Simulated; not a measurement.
TlAsF6 (R-3) from a database of computed structures, relaxed with r2SCAN+rVV10. Space group R-3 (No. 148), trigonal; conventional cell a = 7.345 Å, c = 7.402 Å, 14.41 Å³ an atom. Tl is surrounded by 12 F at 2.92–3.04 Å; As is surrounded by 6 F at 1.74 Å; F is surrounded by 1 As at 1.74 Å and 2 Tl at 2.92–3.04 Å.

3 runs of the program on this cell differ in the functional (and in the settings that go with it). Levels are in eV from each run's valence top; v1 is the last filled band, c1 the first empty one.

Run A, mean stress +1.6 GPa (compression positive):

| point | v4 | v3 | v2 | v1 | c1 | c2 |
| --- | --- | --- | --- | --- | --- | --- |
| Γ | -2.62 | -2.62 | -2.52 | -1.04 | 7.72 | 9.45 |
| L | -2.70 | -2.45 | -2.39 | -0.13 | 6.79 | 9.31 |
| T | -2.53 | -2.39 | -2.39 | -0.10 | 7.64 | 9.15 |

Run B, mean stress +1.6 GPa (compression positive):

| point | v4 | v3 | v2 | v1 | c1 | c2 |
| --- | --- | --- | --- | --- | --- | --- |
| Γ | -2.59 | -2.59 | -2.49 | -1.02 | 6.96 | 8.70 |
| L | -2.67 | -2.42 | -2.36 | -0.13 | 6.05 | 8.56 |
| T | -2.50 | -2.36 | -2.36 | -0.10 | 6.88 | 8.40 |

Run C, mean stress +1.1 GPa (compression positive):

| point | v4 | v3 | v2 | v1 | c1 | c2 |
| --- | --- | --- | --- | --- | --- | --- |
| Γ | -1.84 | -1.81 | -1.81 | -0.95 | 6.02 | 7.98 |
| L | -1.90 | -1.65 | -1.58 | -0.11 | 5.24 | 7.76 |
| T | -1.71 | -1.59 | -1.59 | -0.12 | 5.96 | 7.68 |

**Question.** Match the runs to r2SCAN, HSE06, PBE0.

**Answer.** A is PBE0, B is HSE06, C is r2SCAN. In order of the gap: r2SCAN 5.24, HSE06 6.05, PBE0 6.79 eV.

No spin polarisation and no zero-point or thermal motion.

No spin-orbit coupling is included; it can move band edges with weight on the heavy atoms by tenths of an eV.

The stress of a hybrid is loosely converged in these runs.

The meshes of the hybrids are coarse, so their gaps aren't converged to the digits shown.

Cost: 6 timed runs behind this (inputs of 8 atoms) took 4.3 to 70 s of wall time each (median 39 s), on 4 threads of Arm Neoverse V2. Of these: PBE band structure, 4.3 s; r2SCAN single point, 6.1 s; r2SCAN+rVV10 relaxation, 42 s; HSE06 single point, 68 s; PBE0 single point, 70 s. Launch command: `dft run input.yaml --threads 4 --pin off --max-ram 5529MiB --backend cpu --events-out ev --progress --plain --runs-dir out`. Each time covers all that its run computed. The hosts were shared, and the program was a development build.
